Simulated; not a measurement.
**Why doesn't this Fe calculation finish?**

System: Fe, an experimental structure (space group Im-3m); the cell holds 1 atom. Source: COD entry 9002672; it may be a high-temperature, high-pressure or metastable form.

Theory: DFT, PBE, PAW, plane waves, scalar-relativistic.

```yaml
crystal:
  lattice:
    - [-1.4302, 1.4302, 1.4302]
    - [1.4302, -1.4302, 1.4302]
    - [1.4302, 1.4302, -1.4302]
  atoms:
    - { symbol: Fe, position: [0.0, 0.0, 0.0], spin: 4.0 }
magnetization:
  spin_polarized: true
hamiltonian:
  xc: pbe
  pseudopotentials: { kind: paw }
basis:
  ecutwfc: 420
kpoints:
  mp_grid: { grid: [15, 15, 15] }
scf:
  occupations: { method: fermi_dirac, width: 0.05 }
  lower_state_search: "off"
  max_iter: 5
output:
  forces: true
  stress: true
```

The starting density is a sum of atomic densities.

With one magnetic atom in the cell its copies can only be parallel; orders in a larger cell may lie lower. Only one magnetic start was run, with no search, so the state need not be the lowest.

The run was started with:
```sh
dft run input.yaml --threads 2 --pin off --max-ram 5120MiB --backend cpu --events-out ev --progress --plain --runs-dir out
```

Wall time and machine: 0.82 s on 2 threads of Intel(R) Xeon(R) 6975P-C (Granite Rapids), on a shared host, peak memory 0.3 GiB.

```
SCF iter   1: F=—  HF=-4480.165691 eV  |F-HF|=—  |Δ(HF+E_count)|=         —  Δρ=1.19e-1 (↑1.19e-1 ↓7.60e-2)  dr2=2.24e-1  dr2_m=9.85e-1  M=2.742 μB ∫|m|=2.813 μB  β_m=0.30  ethr=1.40e-3  ⟨swp⟩=1.0  Hψ=21312  notcnv=0
Mixer restart at iter 1: flushing history
preconditioner: auto → none  [metal: Δε(μ)=0.017 eV  Ē_g=14.910 eV  σ=0.050 eV  W_gap=0.08  n_scr=0 (ndim 8)  ℏωp=30.7 eV  f_vac=0.000  D(μ)=0.84/eV (n_scr^D=12)]
spin-set hold released at iteration 1 (the charge has settled, or the pull on large starting moments outlasts its swing): the magnetisation degrees of freedom join the quasi-Newton model from the next iteration; the mixer history was flushed
SCF iter   2: F=—  HF=-4480.267659 eV  |F-HF|=—  |Δ(HF+E_count)|=   1.02e-1  Δρ=7.11e-2 (↑7.03e-2 ↓7.11e-2)  dr2=2.46e-3  dr2_m=5.33e-1  M=2.683 μB ∫|m|=2.768 μB  β_m=0.56  ethr=1.40e-3  ⟨swp⟩=2.5  Hψ=5346  notcnv=0
SCF iter   3: F=—  HF=-4480.598333 eV  |F-HF|=—  |Δ(HF+E_count)|=   3.31e-1  Δρ=9.52e-2 (↑9.52e-2 ↓2.18e-2)  dr2=7.11e-1  dr2_m=2.52e-1  M=2.376 μB ∫|m|=2.507 μB  β_m=0.56  ethr=1.54e-5  ⟨swp⟩=1.1  Hψ=14523  notcnv=0
SCF iter   4: F=—  HF=-4480.479583 eV  |F-HF|=—  |Δ(HF+E_count)|=   1.19e-1  Δρ=1.07e-2 (↑6.97e-3 ↓1.07e-2)  dr2=1.75e-3  dr2_m=8.12e-3  M=2.239 μB ∫|m|=2.396 μB  β_m=0.78  ethr=1.54e-5  ⟨swp⟩=1.0  Hψ=13879  notcnv=0
SCF iter   5: F=—  HF=-4480.482187 eV  |F-HF|=—  |Δ(HF+E_count)|=   2.60e-3  Δρ=5.77e-3 (↑4.84e-3 ↓5.77e-3)  dr2=1.58e-4  dr2_m=2.98e-3  M=2.190 μB ∫|m|=2.328 μB  β_m=0.81  ethr=1.10e-5  ⟨swp⟩=1.0  Hψ=11130  notcnv=0
did not converge after 5 iterations: magnetization_residual = 2.98e-3 (threshold 1.00e-7), under the density mixer `msr1`, which `scf.mixing.algorithm: auto` chose by the deck's other keys (type `scf.mixing.algorithm: msr1` to keep it) [...]
```

Question: What is going wrong, and which changes make it converge?

Answer: The run is cut off after 5 iterations, too early to settle (residual 9.8e-01 eV at the start, 3.0e-03 eV at the end). The test that isn't met at the end is that of the magnetisation (residual 2.98e-3 eV). The setting at fault is “iteration limit 5”: with the default settings (MSR1 mixing, preconditioner none) the same cell converges in 9 iterations, spin-polarised, site moments Fe1 2.27 μB, total 2.21 μB per cell, no gap on the k-mesh. The iteration limit is simply too low. Changes that cure it: iteration limit raised to 200 (9 iterations).
